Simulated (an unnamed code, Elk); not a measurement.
**Au: computed DOS**

```xyz
1
Lattice="0.0000 2.0455 2.0455 2.0455 0.0000 2.0455 2.0455 2.0455 0.0000" Properties=species:S:1:pos:R:3 pbc="T T T"
Au    0.0000    0.0000    0.0000
```

The geometry is COD entry 9013036, unchecked; take it as a test cell. It was measured hot, at 574 K.

Spin–orbit coupling is left out, though it moves levels of the heavy atoms by tenths of an eV or more.

The calculation used DFT, PBE, all-electron APW+lo, Dirac cores, scalar-relativistic bands (Elk 11.2.3 with local patches).

Sampling and basis: a Γ-centred 12×12×12 k mesh, Fermi–Dirac smearing of 0.0816 eV, R·Kmax = 8 on the mean sphere radius, lmax = 10, no spin polarisation; the unnamed code's LAPW agrees with Elk's plain run of this crystal in finding no gap (where the two part, Elk's levels and gaps are left out).

Task: Which of the resolved shells contributes most within 0.3 eV of the Fermi level?

Result: Au d, with 50 % of all states there; Au p follows with 15 %.

Task: Where is the centre of the filled Au d states between -15 eV and the top of the filled states?

Result: -3.94 eV from the Fermi level.

Task: Tabulate the density of states.

Result: States per eV and cell, averaged over 0.6 eV, from -5.5 to 3.5 eV, with energies (bin centres) from the Fermi level; empty bins are left out. The partial columns, the largest 4 alone, are parts inside the muffin-tin spheres by angular momentum, or the part between the spheres (interstitial), summed over atoms of an element.
| E (eV) | total | Au d | interstitial | Au p | Au s |
| --- | --- | --- | --- | --- | --- |
| -5.3 | 1.67 | 1.32 | 0.27 | 0.05 | 0.02 |
| -4.8 | 2.31 | 1.87 | 0.32 | 0.07 | 0.03 |
| -4.2 | 2.26 | 1.87 | 0.27 | 0.07 | 0.03 |
| -3.6 | 1.92 | 1.62 | 0.20 | 0.06 | 0.02 |
| -3.0 | 1.89 | 1.68 | 0.14 | 0.04 | 0.02 |
| -2.4 | 1.88 | 1.75 | 0.09 | 0.02 | 0.01 |
| -1.9 | 1.76 | 1.66 | 0.06 | 0.01 | 0.02 |
| -1.3 | 0.36 | 0.27 | 0.04 | 0.02 | 0.02 |
| -0.7 | 0.29 | 0.18 | 0.05 | 0.03 | 0.03 |
| -0.1 | 0.30 | 0.16 | 0.06 | 0.04 | 0.04 |
| 0.5 | 0.29 | 0.13 | 0.07 | 0.05 | 0.04 |
| 1.0 | 0.30 | 0.12 | 0.08 | 0.05 | 0.05 |
| 1.6 | 0.30 | 0.10 | 0.08 | 0.05 | 0.06 |
| 2.2 | 0.29 | 0.09 | 0.08 | 0.05 | 0.07 |
| 2.8 | 0.27 | 0.07 | 0.07 | 0.04 | 0.08 |
| 3.3 | 0.26 | 0.06 | 0.06 | 0.03 | 0.10 |

Wall times: unnamed code, 18 s on one thread of Arm Neoverse V2. The hosts were shared with other jobs. The unnamed code was a development build.
